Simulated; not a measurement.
Crystal: Sr2NiWO6.

```xyz
10
Lattice="-2.7786 2.7786 3.9566 2.7786 -2.7786 3.9566 2.7786 2.7786 -3.9566" Properties=species:S:1:pos:R:3 pbc="T T T"
W     0.0000    0.0000    3.9566
Sr    2.7786    0.0000    1.9783
Sr    0.0000    2.7786    1.9783
Ni    0.0000    0.0000    0.0000
O     0.0000    0.0000    5.8953
O     0.0000    0.0000    2.0178
O     1.2615    3.9511    0.0000
O     1.1725    1.5171    3.9566
O     1.5171   -1.1725    3.9565
O     1.6060    1.2615    0.0000
```

```yaml
Program: an electronic-structure code
Task: relaxation of cell and atoms
Functional: PBEsol
Dispersion: D3(BJ)
Potentials_or_basis: built-in PAW
Cutoff: "420 eV (not typed: the program's choice for these potentials)"
k_mesh: 7 × 7 × 7
Occupations: fermi-dirac, width 0.05 eV
Spin: collinear spin, ferromagnetic start
Starting_moments: "[0.0, 0.0, 0.0, 1.0, 0.0, 0.0, 0.0, 0.0, 0.0, 0.0] μB"
```

At the start: volume 12.22 Å³/atom.

Task: How do energy, volume and symmetry change on relaxing?

Result: It ends after 8 steps and the volume is 11.74 Å³/atom (-3.9 %); space group I4/m (No. 87, to 0.05 Å); moment 2.00 μB per cell.

The path:
| step | energy change (eV) | largest force (eV/Å) | volume (Å³) |
| --- | --- | --- | --- |
| 1 | 0.0000 | 0.3986 | 122.18 |
| 2 | -0.1109 | 0.3293 | 117.83 |
| 3 | -0.1194 | 0.0874 | 117.54 |
| 4 | -0.1212 | 0.0342 | 117.52 |
| 5 | -0.1215 | 0.0027 | 117.58 |
| 6 | -0.1061 | 0.0025 | 117.58 |
| 7 | -0.1068 | 0.0007 | 117.42 |
| 8 | -0.1062 | 0.0007 | 117.42 |

Final structure:
```xyz
10
Lattice="-2.7336 2.7336 3.9285 2.7336 -2.7336 3.9285 2.7336 2.7336 -3.9285" Properties=species:S:1:pos:R:3 pbc="T T T"
W     0.0000    0.0000    3.9285
Sr    2.7336    0.0000    1.9642
Sr    0.0000    2.7336    1.9642
Ni    0.0000    0.0000    0.0000
O     0.0000    0.0000    5.8440
O     0.0000    0.0000    2.0130
O     1.1874    3.8558    0.0000
O     1.1222    1.5462    3.9285
O     1.5462   -1.1222    3.9285
O     1.6113    1.1874    0.0000
```

Caveat: the plane-wave basis is chosen anew once the cell has moved, so the energies of steps on either side of that aren't comparable; the pressure holds a Pulay correction of +0.7 GPa for the finite cutoff; a cell with one magnetic atom can't hold antiferromagnetic order, which such compounds often take; the PAW data sets come from PBE, with cores solved anew for the run's functional, which leaves a small shift of forces and pressure.

Run time: the PBEsol+D3(BJ) cell relaxation behind this (10 atoms in its input) took 1.9 min of wall time on 4 threads of Arm Neoverse V2, with a peak memory of 0.89 GiB. Command: `dft run input.yaml --threads 4 --pin off --max-ram 11264MiB --backend cpu --events-out ev --progress --plain --runs-dir out`. The host was shared, and the program was a development build.
